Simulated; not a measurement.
**ZrRu: levels along high-symmetry lines**

```
Zr Ru
1.0
     3.25000    0.00000    0.00000
     0.00000    3.25000    0.00000
     0.00000    0.00000    3.25000
Zr Ru
1 1
Direct
  0.50000 0.50000 0.50000
  0.00000 0.00000 0.00000
```

Atom numbers follow the list: Zr1, Ru2.

Conventional cell: a = 3.250 Å, b = 3.250 Å, c = 3.250 Å, α = 90.00°, β = 90.00°, γ = 90.00°. Around Zr (atom 1) lie 8 Ru at 2.81 Å. Ru (atom 2) has 8 Zr at 2.81 Å as nearest neighbours.

The geometry is COD entry 1539013, unchecked; take it as a test cell.

Method: DFT, PBEsol, all-electron LAPW, scalar-relativistic.

Numerical set-up: a Γ-centred 13×13×13 k mesh, Fermi–Dirac smearing of 0.08 eV, basis error target 0.25 meV/atom, no spin polarisation.

Points in fractions of the reciprocal vectors of this cell: Γ (0, 0, 0), X (0, 0.5, 0), M (0.5, 0.5, 0), R (0.5, 0.5, 0.5). The path joins them by straight lines in the order Γ–X–M–Γ–R–X–R–M; legs that retrace an earlier one aren't tabulated. Energies are in eV from the Fermi level.

Problem. List the levels at Γ between -8 and 2.5 eV.

Solution. -6.78, -4.85 (×2), -1.62 (×3), 1.79 (×2).

Problem. List the levels at R between -8 and 2.5 eV.

Solution. -2.69 (×3), -1.94 (×3), 0.10 (×2).

Problem. List the levels at X between -8 and 2.5 eV.

Solution. -3.57, -3.28, -3.21, -1.68 (×2), -1.11, -0.90, 1.09 (×2), 1.21.

Problem. What is the band gap?

Solution. none: bands cross the Fermi level, a metal.

The run behind this (2 atoms in its input) took 30 s of wall time on one thread of Intel Xeon 6975P-C (Granite Rapids), with a peak memory of 0.54 GiB. The command was `dft run input.yaml --threads 1 --pin off --max-ram 3072MiB --backend cpu --events-out ev --progress --plain --runs-dir out`. The host was shared, and the program was a development build.
